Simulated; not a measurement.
## Exact exchange in SnS: computed gaps and pressures at one geometry

```
Sn S
1.0
     0.00000    2.90000    2.90000
     2.90000    0.00000    2.90000
     2.90000    2.90000    0.00000
Sn S
1 1
Cartesian
  2.9000 2.9000 2.9000
  0.0000 0.0000 0.0000
```

All runs: unnamed code, plane waves and PAW, scalar-relativistic (no spin–orbit coupling), 4×4×4 k-mesh, Gaussian smearing of 0.05 eV, no spin polarisation. Semilocal reference PBE: gap 0.61 eV, pressure -0.3 GPa. The hybrids carry no U.

(1) What gap and pressure does HSE06-type hybrid with a screening parameter of 0.6 Å⁻¹ give at this geometry?

(2) And the other functionals?

Results:

(1) Gap 0.62 eV, pressure -1.1 GPa.

(2) 
```
                                                                                    functional      gap  pressure (GPa)  cutoff (eV)  core-seconds
                                      HSE06-type hybrid with an exact-exchange fraction of 0.2  0.55 eV            -1.4          420            13
HSE06-type hybrid with an exact-exchange fraction of 0.35 and a screening parameter of 0.5 Å⁻¹  0.59 eV            -1.6          420            13
                                       HSE06-type hybrid with a screening parameter of 0.6 Å⁻¹  0.62 eV            -1.1          420            13
                                                                                         B3LYP  0.63 eV             2.4          420            13
                                                                                       r2SCAN0  0.89 eV            -2.0          500            17
                                                                                     PBE0 + D4  0.97 eV            -3.8          420            13
                                                                                          PBE0  0.97 eV            -1.6          420            13
```

In the PBE0 form, going from an exact-exchange fraction of 0.00 to 0.25 opens the gap by 0.36 eV, or 0.14 eV for each tenth. On shared hosts the hybrid runs at the reference's cutoff took roughly 16 times the core time of the semilocal one on the same mesh, with some more bands. Of 8 runs of this kind 1 is left out: 1 didn't converge.

Caveats: core times come from shared hosts and scatter; gaps are read on a coarse mesh; stress loosely converged.

Hardware for the timed runs behind this: 4 threads of Arm Neoverse V2. The machines were shared with other jobs. The program was a development build.
